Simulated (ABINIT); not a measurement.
Crystal: PrSb.

```
Pr Sb
1.0
     0.00000    3.18050    3.18050
     3.18050    0.00000    3.18050
     3.18050    3.18050    0.00000
Pr Sb
1 1
Direct
  0.00000 0.00000 0.00000
  0.50000 0.50000 0.50000
```

Program: ABINIT 10.8.3 (patched build). Alike in all runs: task single point; spin collinear, ferromagnetic start; cell as given; smearing fermi-dirac 0.05 eV.

**Question.** Order these runs on this cell by their pressure, lowest first.
A. level PBE; potentials or basis JTH PAW PBE v2.0; k mesh 6 × 6 × 6; cutoff (eV) 544; fine-grid cutoff 1088.46 eV; mesh quality not flagged
B. level LDA; potentials or basis JTH PAW LDA v2.0; k mesh 3 × 3 × 3; cutoff (eV) 680; fine-grid cutoff 1278.94 eV; mesh quality coarse
C. level PBEsol; potentials or basis JTH PAW PBE v2.0; k mesh 4 × 4 × 4; cutoff (eV) 544; fine-grid cutoff 1088.46 eV; mesh quality coarse

**Answer.** B (-3.4 GPa), C (-1.6 GPa), A (0.5 GPa).

Caveats: some runs use coarse meshes; the magnetic or orbital state may not be the lowest; the PAW data sets were made with another functional, which shifts forces and pressure a little (some runs).

Wall time of the runs with 2 atoms in the input: LDA single point, 32 s; PBEsol single point, 71 s; PBE single point, 1.8 min. They ran on one thread of Intel Xeon 6975P-C (Granite Rapids). Launch command: `abinit run.abi > log 2>&1`. The times give a sense of scale, and aren't a controlled comparison. The hosts were shared, so the times are rough.
